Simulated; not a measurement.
## What a change of settings does to a run on Cd

The cell is COD entry 9008490, as deposited and not checked against the literature; nothing was relaxed. The listed cell was then made from it by scaling, straining or moving an atom.

First run: DFT, PBE, all-electron LAPW, scalar-relativistic.

Command: `dft run input.yaml --threads 1 --pin off --max-ram 2048MiB --backend cpu --events-out ev --progress --plain --runs-dir out` The run took 23 s on 1 thread of Arm Neoverse V1, on a shared host, peak memory 0.44 GiB.

```yaml
crystal:
  lattice:
    - [2.9640889304, 0.0, 0.0]
    - [-1.4820444652, 2.5669763128, 0.0]
    - [0.0, 0.0, 5.6738265]
  atoms:
    - { symbol: Cd, position: [0.3333333333, 0.6666666667, 0.25] }
    - { symbol: Cd, position: [0.6666666667, 0.3333333333, 0.75] }
kpoints:
  mp_grid: { grid: [16, 16, 7] }
scf:
  occupations: { method: fermi_dirac, width: 0.05 }
hamiltonian:
  xc: pbe
  pseudopotentials: { kind: all_electron, lapw: { basis_error: 0.001 } }
output:
  forces: true
  stress: true
  eigenvalues: true
```

Result: converged; pressure 3.14 GPa; no gap on the k mesh; 8 SCF iterations.

The input is then changed:

```diff
@@ -8,7 +8,9 @@
     - { symbol: Cd, position: [0.6666666667, 0.3333333333, 0.75] }
 kpoints:
-  mp_grid: { grid: [16, 16, 7] }
+  mp_grid: { grid: [8, 8, 4] }
 scf:
   occupations: { method: fermi_dirac, width: 0.05 }
+  mixing: { preconditioner: resta }
+  convergence: { dr2_threshold: 1.0e-11 }
 hamiltonian:
   xc: pbe
```

Problem. Predict the outcome of the changed run.

Solution. It converged; energy at zero smearing +17.7 meV/atom from the first run; pressure 3.44 GPa; no gap on the k mesh; 10 SCF iterations.
